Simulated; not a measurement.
Crystal: EuMn2P2.

```
Eu Mn P
1.0
     4.14300    0.00000    0.00000
    -2.07150    3.58794    0.00000
     0.00000    0.00000    7.03400
Eu Mn P
1 2 2
Direct
  0.00000 0.00000 0.00000
  0.66667 0.33333 0.38000
  0.33333 0.66667 0.62000
  0.66667 0.33333 0.74000
  0.33333 0.66667 0.26000
```

```yaml
Program: an electronic-structure code
Task: relaxation of cell and atoms
Functional: BLYP
Potentials_or_basis: built-in PAW
Cutoff: "420 eV (not typed: the program's choice for these potentials)"
k_mesh: 8 × 8 × 4
Occupations: fermi-dirac, width 0.05 eV
Spin: collinear spin, ferromagnetic start
Starting_moments: "[7.0, 4.0, 4.0, 0.0, 0.0] μB"
```

At the start: volume 20.91 Å³/atom.

Problem. Where does the relaxation end?

Solution. It ends after 7 steps and the volume is 18.26 Å³/atom (-12.7 %); space group P-3m1 (No. 164, to 0.05 Å); moment 11.11 μB per cell.

Step by step:
| step | energy change (eV) | largest force (eV/Å) | volume (Å³) |
| --- | --- | --- | --- |
| 1 | 0.0000 | 1.0505 | 104.56 |
| 2 | -0.3704 | 0.7945 | 98.48 |
| 3 | -0.4354 | 0.9977 | 86.84 |
| 4 | -0.5637 | 0.2323 | 91.30 |
| 5 | -0.5681 | 0.0377 | 91.02 |
| 6 | -0.5684 | 0.0030 | 91.32 |
| 7 | -0.5650 | 0.0033 | 91.32 |

Final structure:
```cif
data_structure
_symmetry_space_group_name_H-M 'P 1'
_symmetry_Int_Tables_number 1
_cell_length_a 3.8936
_cell_length_b 3.8936
_cell_length_c 6.9556
_cell_angle_alpha 90.000
_cell_angle_beta 90.000
_cell_angle_gamma 120.000
_cell_volume 91.32
loop_
_atom_site_label
_atom_site_type_symbol
_atom_site_fract_x
_atom_site_fract_y
_atom_site_fract_z
_atom_site_occupancy
Eu1 Eu 0.00000 0.00000 0.00000 1
Mn1 Mn 0.66667 0.33333 0.38509 1
Mn2 Mn 0.33333 0.66667 0.61491 1
P1 P 0.66667 0.33333 0.71643 1
P2 P 0.33333 0.66667 0.28357 1
```

Caveat: the plane-wave basis is chosen anew once the cell has moved, so the energies of steps on either side of that aren't comparable; without U or exact exchange the f levels are misplaced, which can close gaps and shift moments and volumes; only a ferromagnetic start was run, and an antiferromagnetic order may lie lower in energy; the PAW data sets come from PBE, with cores solved anew for the run's functional, which leaves a small shift of forces and pressure.

Timing: the BLYP cell relaxation behind this (5 atoms in its input) needed 64 s on 2 threads of Intel Xeon 6975P-C (Granite Rapids), with a peak memory of 0.71 GiB. Launch command: `dft run input.yaml --threads 2 --pin off --max-ram 5632MiB --backend cpu --events-out ev --progress --plain --runs-dir out`. The host was shared with other jobs. The program was a development build.
